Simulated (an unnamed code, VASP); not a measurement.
# One calculation of Sr3SnO, two programs

Contents of INCAR:

```
ALGO = Normal
EDIFF = 1E-6
EDIFFG = -0.02
ENCUT = 600
GGA = RE
IBRION = 2
ISIF = 3
ISMEAR = -1
LASPH = T
LCHARG = F
LREAL = F
LWAVE = F
NELM = 60
NSW = 40
PREC = Accurate
SIGMA = 0.05
```

KPOINTS

```
k-points
0
Gamma
  5 5 5
```

Contents of POSCAR:

```
Sr3SnO
1.0
    5.1200000000      0.0000000000      0.0000000000
    0.0000000000      5.1200000000      0.0000000000
    0.0000000000      0.0000000000      5.1200000000
Sn Sr O
1 3 1
Direct
    0.0000000000      0.0000000000      0.0000000000
    0.5000000000      0.5000000000      0.0000000000
    0.5000000000      0.0000000000      0.5000000000
    0.0000000000      0.5000000000      0.5000000000
    0.5000000000      0.5000000000      0.5000000000
```

The input input.yaml:

```yaml
crystal:
  lattice:
    - [5.12, 0.0, 0.0]
    - [0.0, 5.12, 0.0]
    - [0.0, 0.0, 5.12]
  atoms:
    - { symbol: Sn, position: [0.0, 0.0, 0.0] }
    - { symbol: Sr, position: [0.5, 0.5, 0.0] }
    - { symbol: Sr, position: [0.5, 0.0, 0.5] }
    - { symbol: Sr, position: [0.0, 0.5, 0.5] }
    - { symbol: O, position: [0.5, 0.5, 0.5] }
hamiltonian:
  xc: revpbe
  pseudopotentials: { kind: paw }
kpoints:
  mp_grid: { grid: [5, 5, 5] }
scf:
  occupations: { method: fermi_dirac, width: 0.05 }
output:
  forces: true
  stress: true
  write_density: true
  write_potential: true
  elf: true
  volumetric_format: npy
relax:
  f_tol: 0.01
  max_steps: 40
  cell: { stress_tol: 0.05 }
```

Alike in both runs: task relaxation of cell and atoms; functional revPBE; k mesh 5 × 5 × 5; occupations fermi-dirac, width 0.05 eV; no spin polarisation.

```csv
,VASP,unnamed code
version,VASP 6.6.1,unnamed code
potentials or method,"VASP PAW PBE potentials, release 64 (Sn_d, Sr_sv, O)",unnamed-code PAW
plane-wave cutoff (eV),600,420
valence electrons in the cell,50,50
```

```tsv
	VASP	unnamed code	unnamed code less VASP
gap on the k mesh at the Fermi level, each at its own relaxed structure (eV)	none	none	-
relaxed volume (Å³/atom)	28.62	28.52	-0.105
relaxed cell length with the largest relative difference (Å)	5.231	5.224	-0.0064
energy change over the relaxation (meV/atom)	-16	-14	+1.8
```

A gap of «none» marks a metal or a gap that the smearing closes.

Caveats: the PAW data sets were made with another functional, which shifts forces and pressure a little (VASP); the plane-wave basis is chosen anew once the cell has moved, so the energies of steps on either side of that aren't comparable (unnamed code); the PAW data sets come from PBE, with cores solved anew for the run's functional, which leaves a small shift of forces and pressure (unnamed code). revPBE gives volumes clearly too large for solids. Zero-point motion and thermal expansion aren't in these numbers.

How long it took:

|  | VASP | unnamed code |
| --- | --- | --- |
| wall time | not given | 24 s |
| run on | 1 core | 2 threads |
| processor | AMD EPYC 9R45 (Zen 5) | Intel Xeon at 2.5 GHz (Skylake/Cascade Lake) |
| launch command | `mpirun -np 1 vasp_std > vasp.out` | `dft run input.yaml --threads 2 --pin off --max-ram 5632MiB --backend cpu --events-out ev --progress --plain --runs-dir out` |

Each run was timed once on a host shared with other jobs, which can slow it. The unnamed code's time covers its whole relaxation, of 7 steps. The unnamed code was a development build.
